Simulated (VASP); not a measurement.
Runs of VASP 6.6.1 on ScS. Symmetry: Fm-3m, No. 225, cubic system. The conventional cell has a = 5.218 Å, b = 5.218 Å, c = 5.218 Å, α = 90.00°, β = 90.00°, γ = 90.00°. Sc (site symmetry m-3m) has 6 S at 2.61 Å as nearest neighbours. S (site symmetry m-3m) has 6 Sc at 2.61 Å as nearest neighbours. The cell comes from a database or a generator and needn't be the stable form of this composition.

```tsv
task	cell	gap on the mesh (eV)	pressure (GPa)
single point	volume scaled by 0.97	none	(a)
electric field gradients	volume scaled by 1.03, PAW files	none	-2.5
single point	volume scaled by 1.06	none	-4.9
single point	as given	none	0.3
```

Alike in all rows: level PBE; potentials or basis VASP PAW PBE potentials, release 64 (Sc_sv, S); no spin polarisation; k mesh 11 × 11 × 11; cutoff (eV) 520; smearing fermi-dirac 0.05 eV.

Estimate the missing entries.

(a) 3.5.

A gap of «none» marks a metal or a gap under the smearing width.

Cost: 4 timed runs behind this (inputs of 2 atoms) needed 15 to 39 s of wall time each, on one MPI rank of Intel Xeon 6975P-C (Granite Rapids). Launch command: `mpirun -np 1 vasp_std > vasp.out`. The hosts were shared with other jobs, which can slow a run.
